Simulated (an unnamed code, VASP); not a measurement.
# Cross-check of MoS2 between VASP and the unnamed code, part 2 of 2

Wanted: the spread between two codes on one cell, functional and k mesh. The structure shown is the start of the unnamed-code relaxation below; VASP solves that cell, so the two are compared at the walk's first step.

VASP 6.6.1 and the unnamed code.

So far. Step 4 (Side by side): The forces differ by 3.4 meV/Å r.m.s., which is 1.1 % of the r.m.s. force of 0.312 eV/Å (both taken over all components). Where the cell holds vacuum, a pressure given here is an average over it and none of the material.

### 5. The unnamed code: relaxation, PBEsol with D3(BJ)

Level of this step: the unnamed code beside VASP: Kohn-Sham DFT, plane waves, PBEsol with D3(BJ) (unnamed code).

The two programs are compared at the cell with which this relaxation starts, whose forces are those of its first step. This pair takes another cell of the material, with 6 atoms against 3 for the pair before.

The structure compared here is the start of the unnamed-code relaxation; VASP solves that cell, so the two are compared at the walk's first step.

Input file input.yaml:

```yaml
crystal:
  lattice:
    - [3.171, 0.0, 0.0]
    - [-1.5855, 2.7461665554, 0.0]
    - [0.0, 0.0, 45.5]
  atoms:
    - { symbol: S, position: [0.75000033, 0.24999967, 0.3992033505] }
    - { symbol: Mo, position: [0.08333367, 0.91666633, 0.4328022365] }
    - { symbol: S, position: [0.416667, 0.583333, 0.4664011139] }
    - { symbol: S, position: [0.08333367, 0.91666633, 0.5335988861] }
    - { symbol: Mo, position: [0.416667, 0.583333, 0.5671977635] }
    - { symbol: S, position: [0.75000033, 0.24999967, 0.6007966495] }
  periodic: [true, true, false]
kpoints:
  mp_grid: { grid: [9, 9, 1] }
hamiltonian:
  xc: pbesol
  dispersion: d3bj
  pseudopotentials: { kind: paw, paw: { folder: soft_1 }, xc_functional: pbe }
scf:
  occupations: { method: fermi_dirac, width: 0.02 }
relax:
  f_tol: 0.01
  max_steps: 100
  cell: {}
```

Command:

```bash
> dft run input.yaml --threads 2 --pin off --max-ram 92160MiB --backend cuda --events-out ev --progress --plain --runs-dir out --devices 1 --max-vram 13GiB
```

Numbers of over 12 decimals in the logs are rounded to 6 here.

Output:

```text
GPUs: using 1 of 1 available (devices: 1).
[...]
GPU FFT provider: cuFFT
GPU libraries: cuBLAS 13.8.2, cuFFT 12.4.0, cuSOLVER 12.3.4
Crystal: 6 atoms, lattice volume = 396.218 Å³
Basis set: ecut = 420 eV, 7737 PW (Γ), exchange–correlation on 48×48×640 points (8 copies of the dense FFT grid, shifted against one another)
[...]
cell:  # Å, volume = 373.6349 Å³
    - [3.079305, 0.0, 0]
    - [-1.539653, 2.666756, 0]
    - [0, 0, 45.5]
  atoms:
    - { symbol: S, position: [0.75, 0.250000, 0.400555] }
    - { symbol: Mo, position: [0.083333, 0.916667, 0.436009] }
    - { symbol: S, position: [0.416667, 0.583333, 0.471500] }
    - { symbol: S, position: [0.083333, 0.916667, 0.528500] }
    - { symbol: Mo, position: [0.416667, 0.583333, 0.563991] }
    - { symbol: S, position: [0.75, 0.250000, 0.599445] }
[key lines of the parts left out:]
SCF converged after 6 iterations
Free energy (F): -13340.661532 eV
Fermi energy:    -5.201613 eV
P = ½ c Tr σ = -0.0028 N/m
```

Wall time 10 s (1 × NVIDIA H100 80GB HBM3 (shared by up to 6 runs) with 2 threads of AMD EPYC 7R13 (Zen 3), shared host); peak memory 1 GiB.

### 6. VASP: single point, PBEsol with D3(BJ), start cell, pair 2

The same cell, functional, mesh and smearing now go to VASP, with its own data sets.

Input file INCAR:

```
SYSTEM = MoS2
PREC = Accurate
ENCUT = 400
EDIFF = 1E-06
NELM = 120
ISMEAR = -1
SIGMA = 0.02
LREAL = .FALSE.
ALGO = Normal
GGA = PS
IVDW = 12
NBANDS = 32
LASPH = .TRUE.
LORBIT = 11
LWAVE = .FALSE.
LCHARG = .FALSE.
ISIF = 2
LDIPOL = .TRUE.
IDIPOL = 3
DIPOL = 0.5 0.5 0.5
LVHAR = .TRUE.
GGA_COMPAT = .FALSE.
NELMDL = -8
KPAR = 2
```

Input file POSCAR:

```
MoS2
1.0
    3.1710000000      0.0000000000      0.0000000000
   -1.5855000000      2.7461670000      0.0000000000
    0.0000000000      0.0000000000     45.5000000000
S Mo
4 2
Direct
    0.7499998634      0.2499997269      0.3992033407
    0.4166665301      0.5833330602      0.4664011209
    0.0833331967      0.9166663936      0.5335988791
    0.7499998634      0.2499997269      0.6007966593
    0.0833331967      0.9166663936      0.4328022418
    0.4166665301      0.5833330602      0.5671977582
```

Input file KPOINTS:

```
Automatic mesh
0
Gamma
9 9 1
0 0 0
```

Potentials, in the order of the species: S and Mo_sv (PBE family, release 64).

Command:

```bash
> mpirun -np 2 vasp_std
```

Output:

```text
[banner, memory and clock lines left out]
running    2 mpi-ranks, on    1 nodes
[...]
[... a notice as in an earlier step ...]

 LDA part: xc-table for (Slater+PW92), standard interpolation
 POSCAR, INCAR and KPOINTS ok, starting setup
[...]
entering main loop
       N       E                     dE             d eps       ncg     rms          rms(c)
DAV:   1     0.381831307383E+03    0.38183E+03   -0.23404E+04  1032   0.104E+03
DAV:   2    -0.132738222992E+02   -0.39511E+03   -0.38944E+03  1056   0.270E+02
DAV:   3    -0.473219697451E+02   -0.34048E+02   -0.33661E+02   952   0.757E+01
DAV:   4    -0.481414520090E+02   -0.81948E+00   -0.81357E+00   976   0.128E+01
[...]
DAV:  26    -0.451259597413E+02   -0.45022E-05   -0.12013E-07   544   0.702E-04    0.200E-04
DAV:  27    -0.451259618211E+02   -0.20798E-05   -0.52945E-08   520   0.477E-04    0.217E-04
DAV:  28    -0.451259626377E+02   -0.81656E-06   -0.16308E-08   512   0.311E-04
   1 F= -.46938537E+02 E0= -.46938196E+02  d E =-.681235E-03
```

OUTCAR, selected parts (step 6):

```text
 Edisp (eV)   -1.81257

  Total      -1.27096    -1.27096     2.76004    -0.00000    -0.00000     0.00000
  in kB      -5.13933    -5.13934    11.16069    -0.00000    -0.00000     0.00000
  external pressure =        0.29 kB  Pullay stress =        0.00 kB

 POSITION                                       TOTAL-FORCE (eV/Angst)
 -----------------------------------------------------------------------------------
      1.98187      0.68654     18.16375        -0.000000      0.000000     -0.628368
      0.39638      1.60193     21.22125         0.000000      0.000000      0.779030
     -1.18913      2.51732     24.27875         0.000000     -0.000000     -0.779030
      1.98187      0.68654     27.33625         0.000000     -0.000000      0.628368
     -1.18913      2.51732     19.69250        -0.000000     -0.000000      0.065547
      0.39638      1.60193     25.80750         0.000000      0.000000     -0.065547
 -----------------------------------------------------------------------------------
    total drift:                                0.000250      0.003939      0.000317

  FREE ENERGIE OF THE ION-ELECTRON SYSTEM (eV)
  ---------------------------------------------------
  free  energy   TOTEN  =       -46.9385365776 eV

  energy  without entropy=      -46.9378553425  energy(sigma->0) =      -46.93819596

[... 3 further parts left out ...]
[key lines of the parts left out:]
E-fermi :  -1.7381
```

### 7. Comparison

Forces (eV/Å; atoms numbered as in POSCAR):

```csv
atom,"unnamed code x, y, z","VASP x, y, z"
S1,"0.000, 0.000, -0.621","0.000, 0.000, -0.628"
S2,"0.000, 0.000, 0.774","0.000, 0.000, 0.779"
S3,"0.000, 0.000, -0.774","0.000, 0.000, -0.779"
S4,"0.000, 0.000, 0.621","0.000, 0.000, 0.628"
Mo5,"0.000, 0.000, 0.067","0.000, 0.000, 0.066"
Mo6,"0.000, 0.000, -0.067","0.000, 0.000, -0.066"
```

The forces differ by 3.0 meV/Å r.m.s., which is 0.9 % of the r.m.s. force of 0.334 eV/Å (both taken over all components). Where the cell holds vacuum, a pressure given here is an average over it and none of the material.

### 8. The unnamed code: relaxation, PBEsol with D3(BJ)

The two programs are compared at the cell with which this relaxation starts, whose forces are those of its first step. This pair takes another cell of the material, with 9 atoms against 6 for the pair before.

The structure compared here is the start of the unnamed-code relaxation; VASP solves that cell, so the two are compared at the walk's first step.

input.yaml, the sections that differ from step 5:

```yaml
crystal:
  lattice:
    - [3.171, 0.0, 0.0]
    - [-1.5855, 2.7461665554, 0.0]
    - [0.0, 0.0, 57.8]
  atoms:
    - { symbol: S, position: [0.75000033, 0.24999967, 0.3677552591] }
    - { symbol: Mo, position: [0.08333367, 0.91666633, 0.394204212] }
    - { symbol: S, position: [0.416667, 0.583333, 0.420653157] }
    - { symbol: S, position: [0.08333367, 0.91666633, 0.4735510549] }
    - { symbol: Mo, position: [0.416667, 0.583333, 0.5] }
    - { symbol: S, position: [0.75000033, 0.24999967, 0.5264489451] }
    - { symbol: S, position: [0.416667, 0.583333, 0.579346843] }
    - { symbol: Mo, position: [0.75000033, 0.24999967, 0.605795788] }
    - { symbol: S, position: [0.08333367, 0.91666633, 0.6322447409] }
  periodic: [true, true, false]
output:
  write_density: true
  write_potential: true
  elf: true
  volumetric_format: npy
# kpoints, hamiltonian, scf, relax: as in step 5
```

Command:

```bash
> dft run input.yaml --threads 2 --pin off --max-ram 92160MiB --backend cuda --events-out ev --progress --plain --runs-dir out --devices 1 --max-vram 13GiB
```

Output:

```text
GPUs: using 1 of 1 available (devices: 1).
[...]
GPU FFT provider: cuFFT
GPU libraries: cuBLAS 13.8.2, cuFFT 12.4.0, cuSOLVER 12.3.4
Crystal: 9 atoms, lattice volume = 503.328 Å³
Basis set: ecut = 420 eV, 9829 PW (Γ), exchange–correlation on 48×48×800 points (8 copies of the dense FFT grid, shifted against one another)
[...]
- { symbol: Mo, position: [0.083333, 0.916667, 0.399190] }
    - { symbol: S, position: [0.416667, 0.583333, 0.427092] }
    - { symbol: S, position: [0.083333, 0.916667, 0.472132] }
    - { symbol: Mo, position: [0.416667, 0.583333, 0.500000] }
    - { symbol: S, position: [0.750000, 0.25, 0.527868] }
    - { symbol: S, position: [0.416667, 0.583333, 0.572908] }
    - { symbol: Mo, position: [0.750000, 0.25, 0.600810] }
    - { symbol: S, position: [0.083333, 0.916667, 0.628774] }
[key lines of the parts left out:]
SCF converged after 6 iterations
Free energy (F): -20011.248228 eV
Fermi energy:    -5.230556 eV
P = ½ c Tr σ = -0.0158 N/m
```

Wall time 15 s (1 × NVIDIA H100 80GB HBM3 (shared by up to 6 runs) with 2 threads of AMD EPYC 7R13 (Zen 3), shared host); peak memory 1.1 GiB.

### 9. VASP: single point, PBEsol with D3(BJ), start cell, pair 3

The same cell, functional, mesh and smearing now go to VASP, with its own data sets.

Changes to INCAR since step 6:

```diff
@@ -11,3 +11,3 @@
 IVDW = 12
-NBANDS = 32
+NBANDS = 48
 LASPH = .TRUE.
```

Input file POSCAR:

```
MoS2
1.0
    3.1710000000      0.0000000000      0.0000000000
   -1.5855000000      2.7461670000      0.0000000000
    0.0000000000      0.0000000000     57.8000000000
S Mo
6 3
Direct
    0.7499998635      0.2499997269      0.3677552595
    0.4166665301      0.5833330603      0.4206531488
    0.0833331968      0.9166663936      0.4735510554
    0.7499998635      0.2499997269      0.5264489446
    0.4166665301      0.5833330603      0.5793468512
    0.0833331968      0.9166663936      0.6322447405
    0.0833331968      0.9166663936      0.3942042042
    0.4166665301      0.5833330603      0.5000000000
    0.7499998635      0.2499997269      0.6057957958
```

KPOINTS is that of step 6.

Command:

```bash
> mpirun -np 2 vasp_std
```

Output:

```text
[banner, memory and clock lines left out]
running    2 mpi-ranks, on    1 nodes
[...]
[... a notice as in an earlier step ...]

 LDA part: xc-table for (Slater+PW92), standard interpolation
|                                                                             |
|           W    W    AA    RRRRR   N    N  II  N    N   GGGG   !!!           |
|           W    W   A  A   R    R  NN   N  II  NN   N  G    G  !!!           |
|           W    W  A    A  R    R  N N  N  II  N N  N  G       !!!           |
|           W WW W  AAAAAA  RRRRR   N  N N  II  N  N N  G  GGG   !            |
|           WW  WW  A    A  R   R   N   NN  II  N   NN  G    G                |
|           W    W  A    A  R    R  N    N  II  N    N   GGGG   !!!           |
|                                                                             |
|     One of the lattice vectors is very long (>50 A), but AMIN is rather     |
|     large. This can spoil convergence since charge sloshing might occur     |
|     along the long lattice vector. If problems with convergence are         |
|     observed, try to decrease AMIN to a smaller value (e.g. 0.01).          |
|     Note: This warning only applies if the self-consistency cycle is        |
|     used.                                                                   |
|                                                                             |

 POSCAR, INCAR and KPOINTS ok, starting setup
[...]
entering main loop
       N       E                     dE             d eps       ncg     rms          rms(c)
DAV:   1     0.568800683320E+03    0.56880E+03   -0.36256E+04  1536   0.108E+03
DAV:   2    -0.210154514311E+02   -0.58982E+03   -0.57863E+03  1528   0.280E+02
DAV:   3    -0.706304596607E+02   -0.49615E+02   -0.48465E+02  1360   0.752E+01
DAV:   4    -0.722361851581E+02   -0.16057E+01   -0.15834E+01  1504   0.135E+01
[...]
DAV:  29    -0.677197575551E+02   -0.25796E-05   -0.27209E-08   728   0.525E-04    0.627E-04
DAV:  30    -0.677197615839E+02   -0.40288E-05   -0.67223E-08   736   0.795E-04    0.506E-04
DAV:  31    -0.677197622157E+02   -0.63182E-06   -0.10506E-08   712   0.424E-04
   1 F= -.70631928E+02 E0= -.70630591E+02  d E =-.267358E-02
```

Parts of OUTCAR (step 9):

```text
 Edisp (eV)   -2.91217

  Total      -2.10542    -2.10542     3.58043     0.00000    -0.00000    -0.00000
  in kB      -6.70192    -6.70192    11.39711     0.00000    -0.00000    -0.00000
  external pressure =       -0.67 kB  Pullay stress =        0.00 kB

 POSITION                                       TOTAL-FORCE (eV/Angst)
 -----------------------------------------------------------------------------------
      1.98188      0.68654     21.25625        -0.000000      0.000000     -0.629214
      0.39637      1.60193     24.31375        -0.000000      0.000000      0.787193
     -1.18913      2.51732     27.37125         0.000000     -0.000000     -0.754616
      1.98188      0.68654     30.42875         0.000000     -0.000000      0.754616
      0.39637      1.60193     33.48625         0.000000     -0.000000     -0.787193
     -1.18913      2.51732     36.54375         0.000000     -0.000000      0.629214
     -1.18913      2.51732     22.78500        -0.000000      0.000000      0.064444
      0.39637      1.60193     28.90000        -0.000000     -0.000000     -0.000000
      1.98188      0.68654     35.01500         0.000000      0.000000     -0.064444
 -----------------------------------------------------------------------------------
    total drift:                                0.000369      0.005900      0.000477

  FREE ENERGIE OF THE ION-ELECTRON SYSTEM (eV)
  ---------------------------------------------------
  free  energy   TOTEN  =       -70.6319279248 eV

  energy  without entropy=      -70.6292543401  energy(sigma->0) =      -70.63059113

[... 3 further parts left out ...]
[key lines of the parts left out:]
E-fermi :  -1.1366
```

### 10. Comparison

Forces (eV/Å; atoms numbered as in POSCAR):

```csv
atom,"unnamed code x, y, z","VASP x, y, z"
S1,"0.000, 0.000, -0.622","0.000, 0.000, -0.629"
S2,"0.000, 0.000, 0.782","0.000, 0.000, 0.787"
S3,"0.000, 0.000, -0.749","0.000, 0.000, -0.755"
S4,"0.000, 0.000, 0.749","0.000, 0.000, 0.755"
S5,"0.000, 0.000, -0.782","0.000, 0.000, -0.787"
S6,"0.000, 0.000, 0.622","0.000, 0.000, 0.629"
Mo7,"0.000, 0.000, 0.066","0.000, 0.000, 0.064"
Mo8,"0.000, 0.000, 0.000","0.000, 0.000, 0.000"
Mo9,"0.000, 0.000, -0.066","0.000, 0.000, -0.064"
```

The forces differ by 2.9 meV/Å r.m.s., which is 0.8 % of the r.m.s. force of 0.343 eV/Å (both taken over all components). Where the cell holds vacuum, a pressure given here is an average over it and none of the material.

### 11. Outcome

```
r.m.s. force difference (single point, PBEsol with D3(BJ), start cell, pair 1) : 1.1 % of the r.m.s. force
r.m.s. force difference (single point, PBEsol with D3(BJ), start cell, pair 2) : 0.90 % of the r.m.s. force
r.m.s. force difference (single point, PBEsol with D3(BJ), start cell, pair 3) : 0.85 % of the r.m.s. force
```

**Reading.** The r.m.s. force difference is 1.1 % of the r.m.s. force (single point, PBEsol with D3(BJ), start cell, pair 1), within the 3 % picked in this series as the mark of a large difference. 3 further pairs of this series are not shown here. How closely two codes agree says nothing of how well the functional describes the real material.

[Lines on the potential files, build, host, timing and source positions are cut from VASP's logs without a mark.]

[Logs are printed without paths, hosts, clocks, repeated set-up lines and the standing remarks that a program may print on its own settings, such as how far it seeks lower states.]

[Hosts, paths, dates, database ids (printed as entryN), source tags and the programs' standing remarks are cut or masked in the printed files.]

[VASP runs that did not converge can be left out without a line of their own.]
